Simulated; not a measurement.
TiSi:

```
CELL_PARAMETERS angstrom
3.79895 0.00000 0.00000
0.00000 1.80670 2.13948
0.00000 -1.80670 2.13948
ATOMIC_POSITIONS crystal
Ti 0.00000 0.04484 0.04484
Si 0.50000 0.55666 0.55666
```

The cell comes from a database or a generator and needn't be the stable form of this composition.

Base run:

* Program: an electronic-structure code
* Functional: r2SCAN
* Potentials or basis: built-in PAW
* Cutoff: 500 eV (not typed: the program's choice for these potentials)
* k mesh: 7 × 10 × 10
* Occupations: fermi-dirac, width 0.05 eV
* Spin: no spin polarisation

Its results: band gap on the k mesh none (metal or under the smearing width); pressure -2.0 GPa; largest force 0.047 eV/Å.

Question: The run is repeated on the same cell with these changes: functional from r2SCAN to PBEsol; cutoff from 500 eV (not typed: the program's choice for these potentials) to 420 eV (not typed: the program's choice for these potentials). What comes out?

Answer: Band gap on the k mesh none (metal or under the smearing width); pressure -4.5 GPa; largest force 0.042 eV/Å.

Caveats: the PAW data sets come from PBE, with cores solved anew for the run's functional, which leaves a small shift of forces and pressure.

Wall-clock times with 2 atoms in the input: PBEsol band structure, 5 s; r2SCAN band structure, 15 s. They ran on 2 threads of Arm Neoverse V1. Each time covers all that its run computed. The hosts were shared, so the times are rough. The program was a development build.
